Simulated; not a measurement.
## InSb: computed properties

All numbers below come from DFT PBE, scalar-relativistic, plane waves, PAW.

Cutoff 420 eV; k points 10×10×6 on the computed 4-atom cell (Γ-centred); Gaussian smearing, width 0.10 eV; no spin polarisation.

The structure is relaxed at this level of theory with its symmetry kept. This wurtzite form isn't the usual stable structure of the compound.

```xyz
4
Lattice="2.3399 -4.0530 0.0000 2.3399 4.0530 0.0000 0.0000 0.0000 7.7006" Properties=species:S:1:pos:R:3 pbc="T T T"
In    2.3399    1.3514    3.7570
In    2.3399   -1.3514    7.6073
Sb    2.3399    1.3506    6.6388
Sb    2.3399   -1.3506    2.7885
```

```
Space group                                                       : P6_3mc (No. 186)
Volume per atom                                                   : 246.4 bohr³
Formation energy from the elements' standard states (uncorrected) : -0.117 eV/atom
Kohn–Sham band gap                                                : zero, with almost no states at the Fermi level
Density of states at the Fermi level                              : 0.00 states/eV per cell (so small that it hangs on the mesh: a semimetal, or crossings between mesh points)
Löwdin character within 0.5 eV of the Fermi level                 : Sb 5p 76 %, In 5p 17 %
Bulk modulus                                                      : 37 GPa
Its pressure derivative                                           : 4.9
Bader charges (e)                                                 : In (2 in the cell) 0.47, Sb (2 in the cell) -0.47
```

Spin-orbit coupling is left out, which matters for the bands of heavy elements.

Cost: 8 of the runs behind this took 18 s to 3.1 min of wall time each (median 1.8 min), on one thread of Intel Xeon Platinum 8488C (Sapphire Rapids), where recorded. For example: PBE fixed-volume relaxation (4 runs), 71 s to 2.4 min each; PBE cell relaxation, 2.7 min; PBE single point, 3.1 min. This isn't a like-for-like benchmark. Some hosts were shared with other jobs. The program was a development build.
